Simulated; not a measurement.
# Debugging a calculation of Ta2Si

Someone meant to compute Ta2Si with r2SCAN, plane waves and PAW and wrote this input.

```yaml
crystal:
  lattice:
    - [-1.6339731316, 1.6339731316, 1.3354528895]
    - [1.6339731316, -1.6339731316, 1.3354528895]
    - [1.6339731316, 1.6339731316, -1.3354528895]
  atoms:
    - { symbol: Ta, position: [0.66359321, 0.83640679, 0.5] }
    - { symbol: Ta, position: [0.83640679, 0.33640679, 0.17281358] }
    - { symbol: Ta, position: [0.33640679, 0.16359321, 0.5] }
    - { symbol: Ta, position: [0.16359321, 0.66359321, 0.82718642] }
    - { symbol: Si, position: [0.25, 0.25, 0.0] }
    - { symbol: Si, position: [0.75, 0.75, 0.0] }
basis:
  ecutwfc: 500
kpoints:
  mp_grid: { grid: [10, 10, 10] }
hamiltonian:
  xc: r2scan
scf:
  occupations: { method: gaussian, width: 0.1 }
  max_iter: 92
output:
  forces: true
  stress: true
  eigenvalues: true
```

Command:

```bash
dft run input.yaml --threads 1 --pin off --max-ram 2560MiB --backend cpu --events-out ev --progress --plain --runs-dir out
```

Output, shortened (HF is the Harris–Foulkes energy, dr2 the density residual in eV):

```text
Pseudopotential: Ta, paw, valence charge 13, recommended cutoff 500 eV (meta_gga)
Pseudopotential: Si, paw, valence charge 4, recommended cutoff 500 eV (meta_gga)
Crystal: 6 atoms, lattice volume = 14.262 Å³
Basis set: ecut = 500 eV, 357 PW (Γ), exchange–correlation on 80×80×80 points (64 copies of the dense FFT grid, shifted against one another)
Bands: 36, of which v1, the nominal top of the filled ones, is band 30 counted from 1 (29 counted from 0)
Symmetry: 16 space group operations
Space group: I4/mcm (ITA 140), of the structure as read, at distance tolerance 2.4e-5 Å
k-points: 102 of 1000
PAW frozen core: Ta, regenerated for the run's functional (the file was generated under x = pbe(κ = 0.804, μ = 0.2195), c = pbe(β = 0.0667))
PAW frozen core: Si, regenerated for the run's functional (the file was generated under x = pbe(κ = 0.804, μ = 0.2195), c = pbe(β = 0.0667))
Initial density: superposition of atomic densities, corrected by the library's trained network
SCF iter   1: HF=-40577.262685 eV  Δρ=5.27e0  dr2=1.35e3  dr2_τ=2.01e2
SCF iter   2: HF=-40250.134840 eV  Δρ=1.10e0  dr2=1.07e2  dr2_τ=1.43e2
SCF iter   3: HF=-40207.101510 eV  Δρ=3.37e-1  dr2=8.93e0  dr2_τ=3.32e0
SCF iter   4: HF=-40207.476205 eV  Δρ=3.91e-2  dr2=9.26e-2  dr2_τ=4.53e-2
   ...
SCF iter   7: HF=-40207.540669 eV  Δρ=2.97e-4  dr2=4.29e-6  dr2_τ=4.16e-6
SCF iter   8: HF=-40207.540676 eV  Δρ=2.96e-5  dr2=4.83e-8  dr2_τ=4.79e-8
SCF iter   9: F=-40207.540676 eV  HF=-40207.540676 eV  Δρ=3.15e-6  dr2=7.93e-10  dr2_τ=5.10e-10
SCF 1 converged in 9 iterations: F = -40207.540676 eV  dr2 = 7.93e-10
SCF converged after 9 iterations
Free energy (F): -40207.540676 eV
E sigma→0 (E₀):  -40207.537046 eV
Entropy (-TS):   -0.007259 eV (-1.210 meV/atom)
Fermi energy:    117.429948 eV
--- Forces (eV/Å), atoms counted from 1 ---
  atom   1  Ta     2.84765436    -2.84765436     0.00000000
  atom   2  Ta     2.84765436     2.84765436     0.00000000
  atom   3  Ta    -2.84765436     2.84765436    -0.00000000
  atom   4  Ta    -2.84765436    -2.84765436     0.00000000
  atom   5  Si    -0.00000000     0.00000000    -0.00000000
  atom   6  Si     0.00000000     0.00000000     0.00000000
--- Stress (GPa, compression-positive) ---
    17810.106529       0.000000       0.000000
        0.000000   17810.106529       0.000000
       -0.000000       0.000000   18640.582177
  P = ⅓ Tr σ = 18086.9317 GPa (180869.317 kbar)
```

Question: The run finished without an error. What is wrong all the same?

Answer: The fault is lattice vectors converted from bohr twice. Every length is 0.529 of its true value, so the cell is crushed to 15 % of its volume. The cure is the vectors in angstrom.

The change to the input (which also takes the iteration limit of the reference run):

```diff
 crystal:
   lattice:
-    - [-1.6339731316, 1.6339731316, 1.3354528895]
-    - [1.6339731316, -1.6339731316, 1.3354528895]
-    - [1.6339731316, 1.6339731316, -1.3354528895]
+    - [-3.0877629443, 3.0877629443, 2.5236412193]
+    - [3.0877629443, -3.0877629443, 2.5236412193]
+    - [3.0877629443, 3.0877629443, -2.5236412193]
 scf:
-  max_iter: 92
```

The mended run converges, with a pressure of -0.46 GPa, no gap. The faulty run's energy lay 142 eV per atom higher.

The mended run took 44 s on 1 thread of AMD EPYC 7R43 64-Core Processor (Zen 3), on a shared host, peak memory 0.88 GiB.